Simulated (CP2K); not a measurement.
# InSe (R3m) in CP2K: equation of state, part 2 of 2

CP2K 2026.2.

## (4) Single point, PBE, 29.82 Å³/atom (volume scaled by 1.02)

The input, inse_eos.inp:

```
&GLOBAL
  PROJECT inse_eos
  RUN_TYPE ENERGY_FORCE
  PRINT_LEVEL LOW
&END GLOBAL
&FORCE_EVAL
  METHOD QS
  STRESS_TENSOR ANALYTICAL
  &DFT
    BASIS_SET_FILE_NAME BASIS_MOLOPT_UZH
    POTENTIAL_FILE_NAME POTENTIAL_UZH
    WFN_RESTART_FILE_NAME previous-RESTART.kp
    &MGRID
      CUTOFF 450
      REL_CUTOFF 60
      NGRIDS 4
    &END MGRID
    &QS
      METHOD GPW
      EPS_DEFAULT 1.0E-10
    &END QS
    &KPOINTS
      SCHEME MONKHORST-PACK 8 8 8
      GAMMA_CENTERED T
      SYMMETRY T
      SYMMETRY_BACKEND SPGLIB
    &END KPOINTS
    &SCF
      SCF_GUESS RESTART
      EPS_SCF 1.0E-6
      MAX_SCF 100
      ADDED_MOS 14
      CHOLESKY OFF
      EPS_EIGVAL 1.0E-7
      &DIAGONALIZATION ON
        ALGORITHM STANDARD
      &END DIAGONALIZATION
      &MIXING ON
        METHOD BROYDEN_MIXING
        ALPHA 0.4
        BETA 1.5
        NBUFFER 8
      &END MIXING
      &SMEAR ON
        METHOD FERMI_DIRAC
        ELECTRONIC_TEMPERATURE 580.23
      &END SMEAR
    &END SCF
    &XC
      &XC_FUNCTIONAL PBE
      &END XC_FUNCTIONAL
    &END XC
    &PRINT
      &KPOINTS ON
      &END KPOINTS
      &MULLIKEN ON
      &END MULLIKEN
      &MO ON
        ENERGIES T
        OCCUPATION_NUMBERS T
        &EACH
          QS_SCF 0
        &END EACH
        ADD_LAST NUMERIC
      &END MO
    &END PRINT
  &END DFT
  &SUBSYS
    &CELL
      A 8.8082037161 0.0000000000 0.0000000000
      B 7.8878895979 3.9199043859 0.0000000000
      C 7.8878895979 1.8519166399 3.4548596431
      PERIODIC XYZ
    &END CELL
    &COORD
      In  21.8453272155 5.1288401635 3.0699882789
      In  0.0000000000 0.0000000000 0.0000000000
      Se  4.2259866626 0.9921760343 0.5938903726
      Se  9.4279574467 2.2134933634 1.3249386731
    &END COORD
    &KIND In
      BASIS_SET TZVP-MOLOPT-PBE-GTH-q13
      POTENTIAL GTH-PBE-q13
    &END KIND
    &KIND Se
      BASIS_SET TZVP-MOLOPT-PBE-GTH-q6
      POTENTIAL GTH-PBE-q6
    &END KIND
    &PRINT
      &ATOMIC_COORDINATES ON
      &END ATOMIC_COORDINATES
      &CELL ON
      &END CELL
      &SYMMETRY ON
      &END SYMMETRY
    &END PRINT
  &END SUBSYS
  &PRINT
    &FORCES ON
    &END FORCES
    &STRESS_TENSOR ON
    &END STRESS_TENSOR
  &END PRINT
&END FORCE_EVAL
```

Command:

```console
$ OMP_NUM_THREADS=1 cp2k.psmp -i inse_eos.inp -o inse_eos.out
```

It converged, with:

```yaml
Free_energy: -3580.3355 eV
Pressure: 2.1 GPa
Largest_force: 0.364 eV/Å
Band_gap_on_the_k_mesh: 0.37 eV, direct
Mulliken_charges: In +0.04, +0.03; Se -0.04, -0.03 e
```

Caveat: Mulliken charges move with the basis; spin-orbit coupling is left out, which moves the levels of the heavy elements; the basis of atomic orbitals isn't converged, which shifts pressures, moduli and gaps.

## (5) Single point, PBE, 28.07 Å³/atom (volume scaled by 0.96)

Edit inse_eos.inp of step 4 so:

```diff
@@ -69,5 +69,5 @@
     &CELL
-      A 8.8082037161 0.0000000000 0.0000000000
-      B 7.8878895979 3.9199043859 0.0000000000
-      C 7.8878895979 1.8519166399 3.4548596431
+      A 8.6319921661 0.0000000000 0.0000000000
+      B 7.7300892907 3.8414851701 0.0000000000
+      C 7.7300892907 1.8148683254 3.3857438288
       PERIODIC XYZ
@@ -75,6 +75,6 @@
     &COORD
-      In  21.8453272155 5.1288401635 3.0699882789
+      In  21.4083029262 5.0262357161 3.0085719663
       In  0.0000000000 0.0000000000 0.0000000000
-      Se  4.2259866626 0.9921760343 0.5938903726
-      Se  9.4279574467 2.2134933634 1.3249386731
+      Se  4.1414441515 0.9723271659 0.5820093642
+      Se  9.2393474817 2.1692115655 1.2984327583
     &END COORD
```

Command:

```console
$ OMP_NUM_THREADS=1 cp2k.psmp -i inse_eos.inp -o inse_eos.out
```

Results (log left out):

* Free energy: -3580.1644 eV
* Pressure: 5.9 GPa
* Largest force: 0.699 eV/Å
* Band gap on the k mesh: 0.53 eV, direct
* Mulliken charges: In +0.00, -0.01; Se -0.00, +0.01 e

Caveat: Mulliken charges move with the basis; spin-orbit coupling is left out, which moves the levels of the heavy elements; the basis of atomic orbitals isn't converged, which shifts pressures, moduli and gaps.

## (6) Single point, PBE, 30.41 Å³/atom (volume scaled by 1.04)

Edit inse_eos.inp of step 5 so:

```diff
@@ -69,5 +69,5 @@
     &CELL
-      A 8.6319921661 0.0000000000 0.0000000000
-      B 7.7300892907 3.8414851701 0.0000000000
-      C 7.7300892907 1.8148683254 3.3857438288
+      A 8.8654014468 0.0000000000 0.0000000000
+      B 7.9391110955 3.9453590237 0.0000000000
+      C 7.9391110955 1.8639424096 3.4772944253
       PERIODIC XYZ
@@ -75,6 +75,6 @@
     &COORD
-      In  21.4083029262 5.0262357161 3.0085719663
+      In  21.9871839645 5.1621452536 3.0899238263
       In  0.0000000000 0.0000000000 0.0000000000
-      Se  4.1414441515 0.9723271659 0.5820093642
-      Se  9.2393474817 2.1692115655 1.2984327583
+      Se  4.2534289033 0.9986189164 0.5977469117
+      Se  9.4891796651 2.2278670997 1.3335424121
     &END COORD
```

Potentials or basis: POTENTIAL_UZH In GTH-PBE-q13, Se GTH-PBE-q6; TZVP-MOLOPT-PBE-GTH basis.

Command:

```console
$ OMP_NUM_THREADS=1 cp2k.psmp -i inse_eos.inp -o inse_eos.out
```

It converged, with:

```
Free energy            : -3580.3594 eV
Pressure               : 1.1 GPa
Largest force          : 0.283 eV/Å
Band gap on the k mesh : 0.32 eV, direct
Mulliken charges       : In +0.05, +0.04; Se -0.05, -0.04 e
```

Caveat: Mulliken charges move with the basis; spin-orbit coupling is left out, which moves the levels of the heavy elements; the basis of atomic orbitals isn't converged, which shifts pressures, moduli and gaps.

## (7) Single point, PBE, 27.48 Å³/atom (volume scaled by 0.94)

Edit inse_eos.inp of step 6 so:

```diff
@@ -69,5 +69,5 @@
     &CELL
-      A 8.8654014468 0.0000000000 0.0000000000
-      B 7.9391110955 3.9453590237 0.0000000000
-      C 7.9391110955 1.8639424096 3.4772944253
+      A 8.5716266095 0.0000000000 0.0000000000
+      B 7.6760309536 3.8146207585 0.0000000000
+      C 7.6760309536 1.8021765233 3.3620665238
       PERIODIC XYZ
@@ -75,6 +75,6 @@
     &COORD
-      In  21.9871839645 5.1621452536 3.0899238263
+      In  21.2585896159 4.9910860646 2.9875323130
       In  0.0000000000 0.0000000000 0.0000000000
-      Se  4.2534289033 0.9986189164 0.5977469117
-      Se  9.4891796651 2.2278670997 1.3335424121
+      Se  4.1124820560 0.9655274527 0.5779392354
+      Se  9.1747345462 2.1540417576 1.2893525119
     &END COORD
```

Command:

```console
$ OMP_NUM_THREADS=1 cp2k.psmp -i inse_eos.inp -o inse_eos.out
```

The run converged. Its results:

- Free energy: -3580.0676 eV
- Pressure: 7.4 GPa
- Largest force: 0.894 eV/Å
- Band gap on the k mesh: 0.59 eV, direct
- Mulliken charges: In -0.01, -0.03; Se +0.01, +0.03 e

Caveat: Mulliken charges move with the basis; spin-orbit coupling is left out, which moves the levels of the heavy elements; the basis of atomic orbitals isn't converged, which shifts pressures, moduli and gaps.

## (8) Single point, PBE, 30.99 Å³/atom (volume scaled by 1.06)

Edit inse_eos.inp of step 7 so:

```diff
@@ -69,5 +69,5 @@
     &CELL
-      A 8.5716266095 0.0000000000 0.0000000000
-      B 7.6760309536 3.8146207585 0.0000000000
-      C 7.6760309536 1.8021765233 3.3620665238
+      A 8.9218704944 0.0000000000 0.0000000000
+      B 7.9896800455 3.9704893766 0.0000000000
+      C 7.9896800455 1.8758149744 3.4994433946
       PERIODIC XYZ
@@ -75,6 +75,6 @@
     &COORD
-      In  21.2585896159 4.9910860646 2.9875323130
+      In  22.1272334982 5.1950260463 3.1096054004
       In  0.0000000000 0.0000000000 0.0000000000
-      Se  4.1124820560 0.9655274527 0.5779392354
-      Se  9.1747345462 2.1540417576 1.2893525119
+      Se  4.2805215376 1.0049797179 0.6015543195
+      Se  9.5496219295 2.2420577186 1.3420365418
     &END COORD
```

Command:

```console
$ OMP_NUM_THREADS=1 cp2k.psmp -i inse_eos.inp -o inse_eos.out
```

Results (log left out):

| Property | Result |
| --- | --- |
| Free energy | -3580.3694 eV |
| Pressure | 0.2 GPa |
| Largest force | 0.208 eV/Å |
| Band gap on the k mesh | 0.28 eV, direct |
| Mulliken charges | In +0.06; Se -0.07, -0.05 e |

Caveat: Mulliken charges move with the basis; spin-orbit coupling is left out, which moves the levels of the heavy elements; the basis of atomic orbitals isn't converged, which shifts pressures, moduli and gaps.

## (9) Equation of state, PBE

Potentials or basis: POTENTIAL_UZH In GTH-PBE-q13, Se GTH-PBE-q6; TZVP-MOLOPT-PBE-GTH basis.

No new run: the results of the series are fitted here.

What came out:

| Quantity | Value |
| --- | --- |
| Equilibrium volume | 31.16 Å³/atom (rough: see the caveat) |
| Bulk modulus at fixed shape and positions | 44 GPa (rough) |

Energy against volume, from the lowest point:
```
volume (Å³/atom)  energy (meV/atom)
          27.483              75.45
          28.068              51.25
          28.652              32.37
          29.237              18.27
          29.822               8.47
          30.406               2.51
          30.991               0.00
```

Caveat: the minimum lies near or beyond the end of the volumes run; the cell was scaled at fixed shape and fractional positions, which overstates the stiffness of a crystal with free parameters, most of all of layers and chains; the basis of atomic orbitals isn't converged, which shifts pressures, moduli and gaps.
